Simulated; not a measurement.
Kick test of a cell of GeS

It was relaxed at this level from a cell as deposited in COD.

Method: DFT PBE, scalar-relativistic, plane waves, PAW. Plane waves to 420 eV, a k mesh through Γ of 4×8×6 on the computed 8-atom cell and Gaussian smearing (0.02 eV); no spin polarisation.

The cell below (8 atoms, space group Pnma (No. 62)) is relaxed within its symmetry.

```yaml
crystal:
  lattice:
    - [10.77404, 0.00000, 0.00000]
    - [0.00000, 3.66784, 0.00000]
    - [0.00000, 0.00000, 4.45128]
  atoms:
    - { symbol: Ge, position: [0.12578, 0.25000, 0.63485] }
    - { symbol: Ge, position: [0.87422, 0.75000, 0.36515] }
    - { symbol: Ge, position: [0.37422, 0.75000, 0.13485] }
    - { symbol: Ge, position: [0.62578, 0.25000, 0.86515] }
    - { symbol: S, position: [0.84710, 0.25000, 0.00281] }
    - { symbol: S, position: [0.15290, 0.75000, 0.99719] }
    - { symbol: S, position: [0.65290, 0.75000, 0.50281] }
    - { symbol: S, position: [0.34710, 0.25000, 0.49719] }
```

For the test it was strained at random (σ = 1.5 % a component), the atoms were moved at random (σ = 0.10 Å), and all was relaxed again on a coarse 4×4×2 mesh (in the run’s order of axes) with 0.10 eV smearing, with no symmetry imposed.

Weakly bound directions are ill-defined at this level, which has no dispersion term.

Q: Is the structure stable against such a distortion?

A: It returns, within 2 meV/atom of the unmoved cell on that mesh and with the same symmetry when read at 0.1 Å. No instability shows in this cell; modes of other wave vectors, which need another repeat, aren't tested.

Wall-clock times with 8 atoms in the input, where recorded: PBE single point, 2.4 s; PBE cell relaxation (2 runs), 17 to 26 s each. They ran on one thread of AMD EPYC 9R45 (Zen 5). Launch command: `dft run input.yaml --threads 1 --pin off --max-ram 2560MiB --backend cpu --events-out ev --progress --plain --runs-dir out`. Each time covers all that its run computed. The hosts were shared, so the times are rough. The program was a development build.
